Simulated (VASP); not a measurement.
AlP: equation of state with PBE

Crystal: AlP.

```xyz
4
Lattice="3.8635 0.0000 0.0000 -1.9317 3.3459 0.0000 0.0000 0.0000 6.3414" Properties=species:S:1:pos:R:3 pbc="T T T"
P     1.9317    1.1153    5.5483
P     0.0000    2.2306    2.3776
Al    1.9317    1.1153    3.1712
Al    0.0000    2.2306    0.0004
```

Measurements of this composition are mostly on another form, of space group No. 216.

```
Program             : VASP 6.6.1
Task                : equation of state
Functional          : PBE
Potentials or basis : VASP PAW PBE potentials, release 64 (P, Al)
Cutoff              : 520 eV
k mesh              : 8 × 8 × 4
Occupations         : fermi-dirac, width 0.05 eV
Spin                : no spin polarisation
```

```
Equilibrium volume                        : 20.86 Å³/atom
Bulk modulus at fixed shape and positions : 83 GPa
Pressure derivative of the bulk modulus   : 4.1
```

Energy against volume, from the lowest point:
| volume (Å³/atom) | energy (meV/atom) |
| --- | --- |
| 19.264 | 36.30 |
| 19.674 | 19.37 |
| 20.084 | 8.03 |
| 20.494 | 1.74 |
| 20.903 | 0.00 |
| 21.313 | 2.38 |
| 21.723 | 8.47 |

All runs of the series together: 2.6 min on 1 thread of AMD EPYC 9R45 96-Core Processor (Zen 5), on a shared host.

Caveat: the cell was scaled at fixed shape and fractional positions, which overstates the stiffness of a crystal with free parameters, most of all of layers and chains.
